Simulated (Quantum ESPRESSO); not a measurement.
# Cr (P-1) in Quantum ESPRESSO: single point with PBEsol+D3+U

Aim: the single point of Cr with PBEsol+D3+U.

Program: Quantum ESPRESSO 7.5. These are calculated values, not measurements. Logs are shortened: lines on timing, memory, paths and dates and some standing lists are left out, and cuts for length are marked.

## 1. The structure

The typed cell holds 1 atom: a = 2.564 Å, b = 2.575 Å, c = 2.614 Å, α = 60.73°, β = 61.16°, γ = 60.86°.

This isn't the form of Cr at room conditions, which is bcc.

## 2. Single point, PBEsol+D3+U, collinear spin, ferromagnetic start

Contents of pw.in:

```
&CONTROL
  calculation = 'scf'
  prefix = 'pwscf'
  outdir = './tmp'
  pseudo_dir = './pseudo'
  tprnfor = .true.
  tstress = .true.
  disk_io = 'nowf'
/
&SYSTEM
  ibrav = 0
  nat = 1
  ntyp = 1
  ecutwfc = 70
  nbnd = 16
  input_dft = 'pbesol'
  occupations = 'smearing'
  smearing = 'mp'
  degauss = 0.00734986
  nspin = 2
  starting_magnetization(1) = 0.2143
  vdw_corr = 'grimme-d3'
  dftd3_version = 3
/
&ELECTRONS
  conv_thr = 2d-10
  electron_maxstep = 120
  mixing_beta = 0.3
/
ATOMIC_SPECIES
Cr    51.9961 24_Cr_14_1.7_2.1_pbe_n_v1.0.upf
CELL_PARAMETERS angstrom
  -0.0174283700    1.8156326700    1.8106573700
   1.8310089900   -0.0170405700    1.8102695700
   1.8558983200    1.8401342100   -0.0419299100
ATOMIC_POSITIONS angstrom
Cr     0.0000000000    0.0000000000    0.0000000000
K_POINTS automatic
10 10 10 0 0 0
HUBBARD {ortho-atomic}
U Cr-3d 4.0
```

Potentials or basis: SPMS 1.0 PBE.

The run is started by

```bash
> OMP_NUM_THREADS=1 pw.x -in pw.in > pw.out
```

pw.out:

```text
This program is part of the open-source Quantum ESPRESSO suite
     for quantum simulation of materials; please cite
         "P. Giannozzi et al., J. Phys.:Condens. Matter 21 395502 (2009);
         "P. Giannozzi et al., J. Phys.:Condens. Matter 29 465901 (2017);
         "P. Giannozzi et al., J. Chem. Phys. 152 154105 (2020);
     in publications or presentations arising from this work. More details at

     IMPORTANT: XC functional enforced from input :
     Exchange-correlation= PBESOL
                           (   1   4  10   8   0   0   0)
     Any further DFT definition will be discarded
     Please, verify this is what you really want

     Message from routine setup:
     using ibrav=0 with symmetry is DISCOURAGED, use correct ibrav instead

     G-vector sticks info
     --------------------
     sticks:   dense  smooth     PW     G-vecs:    dense   smooth      PW
     Sum         455     455    155                 6641     6641    1307

     Using Slab Decomposition

     bravais-lattice index     =            0
     lattice parameter (alat)  =       4.8457  a.u.
     unit-cell volume          =      84.0525 (a.u.)^3
     number of atoms/cell      =            1
     number of atomic types    =            1
     number of electrons       =        14.00
     number of Kohn-Sham states=           16
     kinetic-energy cutoff     =      70.0000  Ry
     charge density cutoff     =     280.0000  Ry
     scf convergence threshold =      2.0E-10
     mixing beta               =       0.3000
     number of iterations used =            8  plain     mixing
     Exchange-correlation= PBESOL
                           (   1   4  10   8   0   0   0)
     Hubbard projectors: ortho-atomic
     Hubbard parameters of DFT+U (Dudarev formulation) in eV:
     U(Cr-3d) =  4.0000

     Internal variables: lda_plus_u =T, lda_plus_u_kind = 0

     Internal variables: orbital_resolved =F, hub_pot_fix =F, apply_U = F

     celldm(1)=   4.845704  celldm(2)=   0.000000  celldm(3)=   0.000000
     celldm(4)=   0.000000  celldm(5)=   0.000000  celldm(6)=   0.000000

     crystal axes: (cart. coord. in units of alat)
               a(1) = (  -0.006797   0.708060   0.706120 )
               a(2) = (   0.714056  -0.006645   0.705968 )
               a(3) = (   0.723763   0.717615  -0.016352 )

     reciprocal axes: (cart. coord. in units 2 pi/alat)
               b(1) = ( -0.685652  0.707480  0.700167 )
               b(2) = (  0.701619 -0.691672  0.700326 )
               b(3) = (  0.683020  0.689040 -0.684359 )

     PseudoPot. # 1 for Cr read from file:
     24_Cr_14_1.7_2.1_pbe_n_v1.0.upf
     Pseudo is Norm-conserving + core correction, Zval = 14.0
     Generated using ONCVPSP code by D. R. Hamann
     Using radial grid of 1646 points,  6 beta functions with:
                l(1) =   0
                l(2) =   0
                l(3) =   1
                l(4) =   1
                l(5) =   2
                l(6) =   2

     atomic species   valence    mass     pseudopotential
     Cr               14.00    51.99610     Cr( 1.00)

     Starting magnetic structure
     atomic species   magnetization
[... 72 lines left out ...]
       0.000  0.000  0.000  0.000  0.000
       0.000  0.000  0.000  0.000  0.000
       0.000  0.000  0.000  0.000  0.000

     Number of occupied Hubbard levels =    5.0000

     Atomic wfc used for Hubbard projectors are orthogonalized

     Starting wfcs are   10 randomized atomic wfcs +    6 random wfcs

     Self-consistent Calculation

     iteration #  1     ecut=    70.00 Ry     beta= 0.30
     Davidson diagonalization with overlap
     ethr =  1.00E-02,  avg # of iterations =  4.9

     =================== HUBBARD OCCUPATIONS ===================
     ------------------------ ATOM    1 ------------------------
     Tr[ns(  1)] (up, down, total) =   4.37448  0.60904  4.98352
     Atomic magnetic moment for atom   1 =   3.76544
     SPIN  1
     eigenvalues:
       0.845  0.849  0.852  0.913  0.915
     eigenvectors (columns):
       0.044  0.080 -0.017  0.695 -0.713
       0.243 -0.872  0.404 -0.035 -0.127
      -0.958 -0.193  0.178  0.114  0.026
      -0.125  0.079 -0.031 -0.709 -0.689
[... 10 lines left out ...]
     eigenvectors (columns):
       0.032 -0.008 -0.039  0.436  0.899
      -0.233  0.793  0.558 -0.044  0.061
      -0.828 -0.461  0.313  0.068  0.006
      -0.032 -0.080 -0.018 -0.896  0.435
      -0.508  0.391 -0.767 -0.006 -0.009
     occupation matrix ns (before diag.):
       0.168  0.003  0.003  0.001 -0.001
       0.003  0.093  0.000  0.005 -0.003
       0.003  0.000  0.089 -0.004 -0.003
       0.001  0.005 -0.004  0.165  0.000
      -0.001 -0.003 -0.003  0.000  0.093

     Number of occupied Hubbard levels =    4.9835

     Threshold (ethr) on eigenvalues was too large:
     Diagonalizing with lowered threshold

     Davidson diagonalization with overlap
     ethr =  8.17E-04,  avg # of iterations =  1.1

     total energy              =    -172.56897647 Ry
     estimated scf accuracy    <       0.11404313 Ry
[... 354 lines left out ...]
     iteration # 37     ecut=    70.00 Ry     beta= 0.30
     Davidson diagonalization with overlap
     ethr =  4.44E-12,  avg # of iterations =  1.0

     Magnetic moment per site  (integrated on atomic sphere of radius R)
     atom   1 (R=0.413)  charge= 12.5377  magn=  3.7846

     End of self-consistent calculation

     =================== HUBBARD OCCUPATIONS ===================
     ------------------------ ATOM    1 ------------------------
     Tr[ns(  1)] (up, down, total) =   4.71599  0.41546  5.13145
     Atomic magnetic moment for atom   1 =   4.30053
     SPIN  1
     eigenvalues:
       0.931  0.933  0.935  0.958  0.959
     eigenvectors (columns):
       0.031  0.062  0.027 -0.444  0.893
       0.360 -0.919 -0.118  0.063  0.086
      -0.922 -0.354 -0.114 -0.110  0.005
      -0.123  0.053 -0.000  0.887  0.441
      -0.064 -0.153  0.986  0.007 -0.013
     occupation matrix ns (before diag.):
       0.959  0.001  0.001  0.000 -0.000
       0.001  0.933  0.001  0.002 -0.000
[... 6 lines left out ...]
     eigenvectors (columns):
      -0.037 -0.003  0.050 -0.294 -0.954
       0.520  0.753 -0.393  0.057 -0.061
       0.661 -0.647 -0.372 -0.078 -0.019
       0.008 -0.100  0.002  0.951 -0.293
       0.539  0.067  0.839  0.007  0.021
     occupation matrix ns (before diag.):
       0.130  0.003  0.003  0.001 -0.001
       0.003  0.053 -0.000  0.005 -0.002
       0.003 -0.000  0.052 -0.005 -0.002
       0.001  0.005 -0.005  0.126  0.000
      -0.001 -0.002 -0.002  0.000  0.055

     Number of occupied Hubbard levels =    5.1314

     Number of k-points >= 100: set verbosity='high' to print the bands.

     the Fermi energy is    19.1136 ev

!    total energy              =    -172.59470699 Ry
     estimated scf accuracy    <          1.1E-10 Ry
     smearing contrib. (-TS)   =       0.00006758 Ry
     internal energy E=F+TS    =    -172.59477458 Ry

     The total energy is F=E-TS. E is the sum of the following terms:
     one-electron contribution =     -53.57673952 Ry
     hartree contribution      =      35.21794582 Ry
     xc contribution           =     -25.09128774 Ry
     ewald contribution        =    -129.22002885 Ry
     DFT-D3 Dispersion         =      -0.01891613 Ry
     Hubbard energy            =       0.09425184 Ry

     total magnetization       =     4.31 Bohr mag/cell
     absolute magnetization    =     4.31 Bohr mag/cell

     convergence has been achieved in  37 iterations

     Forces acting on atoms (cartesian axes, Ry/au):

     atom    1 type  1   force =     0.00000000    0.00000000    0.00000000

     Total force =     0.000000     Total SCF correction =     0.000000

     Computing stress (Cartesian axis) and pressure

          total   stress  (Ry/bohr**3)                   (kbar)     P=      784.85
   0.00529861  -0.00004142   0.00020584          779.45       -6.09       30.28
  -0.00004142   0.00535131   0.00021386           -6.09      787.21       31.46
   0.00020584   0.00021386   0.00535608           30.28       31.46      787.91

=------------------------------------------------------------------------------=
   JOB DONE.
=------------------------------------------------------------------------------=
```

Wall time 4.8 min (1 thread of Intel Xeon 6975P-C (Granite Rapids), shared host); peak memory 0.31 GiB.

What came out:

```
Free energy                                           : -2348.2706 eV
Pressure                                              : 78.5 GPa
Band gap on the k mesh                                : none (metal or under the smearing width)
Net moment                                            : 4.31 μB per cell
Absolute moment                                       : 4.31 μB per cell
Site moments                                          : Cr +3.78 μB
Valence electrons inside the program's atomic spheres : Cr 12.54
```

Stress tensor (GPa, compression positive):
```
77.95 -0.61  3.03
-0.61 78.72  3.15
 3.03  3.15 78.79
```

Eigenvalues of the final occupation matrices:
```csv
site,spin,trace,eigenvalues
Cr 1 3d,1,4.72,0.93 0.93 0.93 0.96 0.96
Cr 1 3d,2,0.42,0.05 0.05 0.06 0.13 0.13
```

Caveat: the potentials were made for another functional, which shifts forces and pressure; the pressure on the cell as given is tens of GPa; pairwise dispersion overbinds metals, which lowers pressure and volume; the U is typed as a test and isn't derived for this compound. The state reached can hang on the start; a lower one may exist.
